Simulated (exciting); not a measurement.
# Mn3Si (Fm-3m) in exciting: electric field gradients with WC

Aim: the electric field gradients of Mn3Si with WC.

Program: exciting sodium. These are calculated values, not measurements. Logs are shortened: lines on timing, memory, paths and dates and some standing lists are left out, and cuts for length are marked.

### Step 1. The structure

It takes space group Fm-3m (No. 225, cubic). The conventional cell has a = 5.722 Å, b = 5.722 Å, c = 5.722 Å, α = 90.00°, β = 90.00°, γ = 90.00°. Mn (site symmetry -43m) is surrounded by 4 Si at 2.48 Å and 4 Mn at 2.48 Å. Around Mn (site symmetry m-3m) lie 8 Mn at 2.48 Å. Si (site symmetry m-3m) is surrounded by 8 Mn at 2.48 Å.

### Step 2. Electric field gradients, WC, collinear spin, ferrimagnetic start

Contents of input.xml:

```xml
<input>
  <title>Mn3Si</title>
  <structure speciespath="./" tshift="false">
    <crystal scale="1.88972612463">
      <basevect>0.000000000000 4.046065001900 0.000000000000</basevect>
      <basevect>-3.303598240300 2.023032501000 1.167998359000</basevect>
      <basevect>0.000000000000 2.023032501000 3.503995077100</basevect>
    </crystal>
    <species speciesfile="Mn.xml" rmt="2">
      <atom coord="0.750000000000 0.750000000000 0.750000000000" bfcmt="0 0 -8"/>
      <atom coord="0.250000000000 0.250000000000 0.250000000000" bfcmt="0 0 8"/>
      <atom coord="0.500000000000 0.500000000000 0.500000000000" bfcmt="0 0 -8"/>
    </species>
    <species speciesfile="Si.xml" rmt="2">
      <atom coord="0.000000000000 0.000000000000 0.000000000000" bfcmt="0 0 0"/>
    </species>
  </structure>
  <groundstate do="fromscratch" ngridk="5 5 5" rgkmax="9" gmaxvr="14" lmaxapw="10" lmaxmat="10" lmaxvr="8" stype="Methfessel-Paxton 1" swidth="0.00183747" nempty="40" ValenceRelativity="iora*" epsengy="1e-05" epspot="1e-05" maxscl="90" tforce="true" outputlevel="normal">
    <libxc exchange="XC_GGA_X_WC" correlation="XC_GGA_C_PBE"/>
    <spin reducebf="0.5"/>
  </groundstate>
  <properties>
    <EFG/>
    <mossbauer/>
  </properties>
</input>
```

Potentials or basis: all-electron LAPW+lo, shipped species files, valence relativity iora*.

Command:

```bash
> OMP_NUM_THREADS=1 exciting_smp
```

INFO.OUT:

```text
================================================================================
EXCITING SODIUM started
[... 10 lines left out ...]

 Lattice vectors (cartesian) :
      0.0000000000      7.6459547360      0.0000000000
     -6.2428959000      3.8229773681      2.2071970125
      0.0000000000      3.8229773681      6.6215910378

 Reciprocal lattice vectors (cartesian) :
      0.3354845469      0.8217659565     -0.4744467962
     -1.0064536407      0.0000000000      0.0000000000
      0.3354845469     -0.0000000000      0.9488935924

 Unit cell volume                           :     316.0677393575
 Brillouin zone volume                      :       0.7848007960

 Species :    1 (Mn)
     parameters loaded from                 :    Mn.xml
     name                                   :    manganese
     nuclear charge                         :     -25.00000000
     electronic charge                      :      25.00000000
     atomic mass                            :  100145.93690000
     muffin-tin radius                      :       2.00000000
     # of radial points in muffin-tin       :     350

     atomic positions (lattice) :
       1 :   0.75000000  0.75000000  0.75000000
       2 :   0.25000000  0.25000000  0.25000000
       3 :   0.50000000  0.50000000  0.50000000

     magnetic fields (cartesian) :
       1 :   0.00000000  0.00000000 -8.00000000
       2 :   0.00000000  0.00000000  8.00000000
       3 :   0.00000000  0.00000000 -8.00000000

 Species :    2 (Si)
     parameters loaded from                 :    Si.xml
     name                                   :    silicon
     nuclear charge                         :     -14.00000000
     electronic charge                      :      14.00000000
     atomic mass                            :   51196.73454000
     muffin-tin radius                      :       2.00000000
     # of radial points in muffin-tin       :     300

     atomic positions (lattice) :
       1 :   0.00000000  0.00000000  0.00000000

     magnetic fields (cartesian) :
       1 :   0.00000000  0.00000000  0.00000000

 Total number of atoms per unit cell        :       4

 Spin treatment                             :    spin-polarised
 Global magnetic field (cartesian) :        0.00000000   0.00000000   0.00000000
 collinear magnetisation in z-direction

 Number of Bravais lattice symmetries       :      48
 Number of crystal symmetries               :      24

 k-point grid                               :       5    5    5
 Total number of k-points                   :      14
 k-point set is reduced with crystal symmetries

 R^MT_min * |G+k|_max (rgkmax)              :       9.00000000
 Species with R^MT_min                      :       1 (Mn)
 Maximum |G+k| for APW functions            :       4.50000000
 Maximum |G| for potential and density      :      14.00000000

 G-vector grid sizes                        :      36    36    36
 Total number of G-vectors                  :   14649

 Maximum angular momentum used for
     APW functions                          :      10
     computing H and O matrix elements      :      10
     potential and density                  :       8
     inner part of muffin-tin               :       2

 Total nuclear charge                       :     -89.00000000
 Total electronic charge                    :      89.00000000
 Total core charge                          :      40.00000000
 Total valence charge                       :      49.00000000

 Number of empty states                     :      40
 Total number of valence states             :     130

 Maximum Hamiltonian size                   :     574
 Maximum number of plane-waves              :     531
 Total number of local-orbitals             :      43

 Exchange-correlation type                  :     100
     libxc; exchange: Wu & Cohen; correlation: Perdew, Burke & Ernzerhof (see libxc for references)

 Smearing scheme                            :    Methfessel-Paxton order 1, Phys. Rev. B 40, 3616 (1989)
 Smearing width                             :       0.00183747

[... 17 lines left out ...]
+ SCF iteration number :    1                                                  +
++++++++++++++++++++++++++++++++++++++++++++++++++++++++++++++++++++++++++++++++
 Total energy                               :     -3756.65108694
 _______________________________________________________________
 Fermi energy                               :         0.42346173
 Kinetic energy                             :      3811.98886386
 Coulomb energy                             :     -7392.56229910
 Exchange energy                            :      -172.03954462
 Correlation energy                         :        -4.03810708
 No external B-field energy in total energy
[... 399 lines left out ...]
 RMS change in effective potential (target) :  0.129605E-01  ( 0.100000E-04)
 Absolute change in total energy   (target) :  0.216704      ( 0.100000E-04)
 Charge distance                   (target) :  0.302974E-02  ( 0.100000E-04)
 Abs. change in max-nonIBS-force   (target) :   0.00000      ( 0.500000E-04)

++++++++++++++++++++++++++++++++++++++++++++++++++++++++++++++++++++++++++++++++
[... 51 further cycles ...]
+ SCF iteration number :   62                                                  +
++++++++++++++++++++++++++++++++++++++++++++++++++++++++++++++++++++++++++++++++
 Total energy                               :     -3764.70762671
 _______________________________________________________________
 Fermi energy                               :         0.40466070
 Kinetic energy                             :      3808.24165449
 Coulomb energy                             :     -7396.50133907
 Exchange energy                            :      -172.41129595
 Correlation energy                         :        -4.03664617
 No external B-field energy in total energy
[... 404 lines left out ...]
 RMS change in effective potential (target) :  0.166357E-07  ( 0.100000E-04)
 Absolute change in total energy   (target) :  0.670998E-05  ( 0.100000E-04)
 Charge distance                   (target) :  0.115525E-07  ( 0.100000E-04)
 Abs. change in max-nonIBS-force   (target) :   0.00000      ( 0.500000E-04)

++++++++++++++++++++++++++++++++++++++++++++++++++++++++++++++++++++++++++++++++
| Convergency criteria checked for the last 2 iterations                       +
| Convergence targets achieved. Performing final SCF iteration                 +
++++++++++++++++++++++++++++++++++++++++++++++++++++++++++++++++++++++++++++++++
 Total energy                               :     -3764.70779651
 _______________________________________________________________
 Fermi energy                               :         0.40466247
 Kinetic energy                             :      3808.24158558
 Coulomb energy                             :     -7396.50141893
 Exchange energy                            :      -172.41131775
 Correlation energy                         :        -4.03664541
 No external B-field energy in total energy

 DOS at Fermi energy (states/Ha/cell)       :       183.52042960
[... 14 lines left out ...]
 Moments :
     interstitial                           :         0.14509318
     moment in muffin-tin spheres :
                  atom     1    Mn          :         0.37386627
                  atom     2    Mn          :         0.37398973
                  atom     3    Mn          :         1.87289272
                  atom     4    Si          :        -0.00348157
     total moment in muffin-tins            :         2.61726714
     total moment                           :         2.76236033

++++++++++++++++++++++++++++++++++++++++++++++++++++++++++++++++++++++++++++++++
+ Self-consistent loop stopped                                                 +
++++++++++++++++++++++++++++++++++++++++++++++++++++++++++++++++++++++++++++++++
 STATE.OUT is written

--------------------------------------------------------------------------------
- Writing atomic positions and forces                                          -
--------------------------------------------------------------------------------

 Atomic positions (lattice) :
 atom     1  Mn  :     0.75000000    0.75000000    0.75000000
 atom     2  Mn  :     0.25000000    0.25000000    0.25000000
 atom     3  Mn  :     0.50000000    0.50000000    0.50000000
 atom     4  Si  :     0.00000000    0.00000000    0.00000000

 Total atomic forces including IBS (cartesian) :
 atom     1  Mn  :    -0.00000000    0.00000000    0.00000000
 atom     2  Mn  :     0.00000000    0.00000000    0.00000000
 atom     3  Mn  :    -0.00000000   -0.00000000   -0.00000000
 atom     4  Si  :     0.00000000   -0.00000000    0.00000000

 Atomic force components including IBS (cartesian) :
 atom     1  Mn  :     0.00000000    0.00000000    0.00000000   HF force
                 :    -0.00000000   -0.00000000   -0.00000000   core correction
                 :    -0.00000000    0.00000000    0.00000000   IBS correction
 atom     2  Mn  :    -0.00000000   -0.00000000   -0.00000000   HF force
                 :     0.00000000   -0.00000000    0.00000000   core correction
                 :     0.00000000    0.00000000   -0.00000000   IBS correction
 atom     3  Mn  :     0.00000000    0.00000000   -0.00000000   HF force
                 :     0.00000000    0.00000000    0.00000000   core correction
                 :     0.00000000   -0.00000000   -0.00000000   IBS correction
 atom     4  Si  :     0.00000000    0.00000000   -0.00000000   HF force
                 :     0.00000000    0.00000000    0.00000000   core correction
                 :     0.00000000   -0.00000000   -0.00000000   IBS correction

********************************************************************************
* Groundstate module stopped                                                   *
********************************************************************************

================================================================================
| EXCITING SODIUM stopped                                                      =
================================================================================
```

Wall time 13 min (1 thread of Intel Xeon Platinum 8488C (Sapphire Rapids), shared host); peak memory 0.25 GiB.

What came out:

```
Free energy                                       : -102442.9196 eV
Band gap on the k mesh                            : none (metal or under the smearing width)
Net moment                                        : 2.76 μB per cell
Site moments                                      : Mn +0.37, +1.87; Si -0.00 μB
All electrons inside the program's atomic spheres : Mn 23.03, 22.99; Si 11.77 (radii Mn 2.0, Si 2.0 bohr)
```

Caveat: the k mesh is coarse (spacing up to 0.38 Å⁻¹), so the values aren't converged; the field gradient of a metal still moves by tens of percent with the k mesh; EFG.OUT prints the tensor in atomic units and with the sign opposite to the usual one.
